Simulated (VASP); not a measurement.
BaNi2P2, 5 atoms in the cell. It takes space group I4/mmm (No. 139, tetragonal). The conventional cell has a = 3.909 Å, b = 3.909 Å, c = 12.082 Å, α = 90.00°, β = 90.00°, γ = 90.00°. Ba (site symmetry 4/mmm) is surrounded by 8 P at 3.38 Å and 8 Ni at 3.60 Å. Around Ni (site symmetry -4m2) lie 4 P at 2.23 Å. P (site symmetry 4mm) is surrounded by 4 Ni at 2.23 Å. The cell is a database's computed one.

```yaml
Program: VASP 6.6.1
Task: relaxation of cell and atoms
Functional: PBE
Potentials_or_basis: VASP PAW PBE potentials, release 64 (Ba_sv, Ni, P)
Cutoff: 580 eV
k_mesh: 7 × 7 × 7
Occupations: fermi-dirac, width 0.05 eV
Spin: collinear spin, ferromagnetic start
Starting_moments: "[0.0, 1.0, 1.0, 0.0, 0.0] μB"
Further_INCAR_settings: ALGO = Normal; EDIFF = 1e-06; IBRION = 2; EDIFFG = -0.01; NSW = 40; ISIF = 3
```

Potentials or basis: VASP PAW PBE potentials, release 64 (Ba_sv, Ni, P).

Run with:

```sh
$ cat potpaw_PBE.64/Ba_sv/POTCAR potpaw_PBE.64/Ni/POTCAR potpaw_PBE.64/P/POTCAR > POTCAR
$ mpirun -np 1 vasp_std > vasp.out
```

Hardware: 1 thread of Intel(R) Xeon(R) Platinum 8259CL CPU @ 2.50GHz (Skylake/Cascade Lake), on a shared host.

**Question.** Estimate the wall time of this run.

**Answer.** Run time: 50 min on 1 thread of Intel(R) Xeon(R) Platinum 8259CL CPU @ 2.50GHz (Skylake/Cascade Lake), with other jobs on the host, peak memory 0.65 GiB. Counts: scf iterations 81, k points 40, ion steps 10.
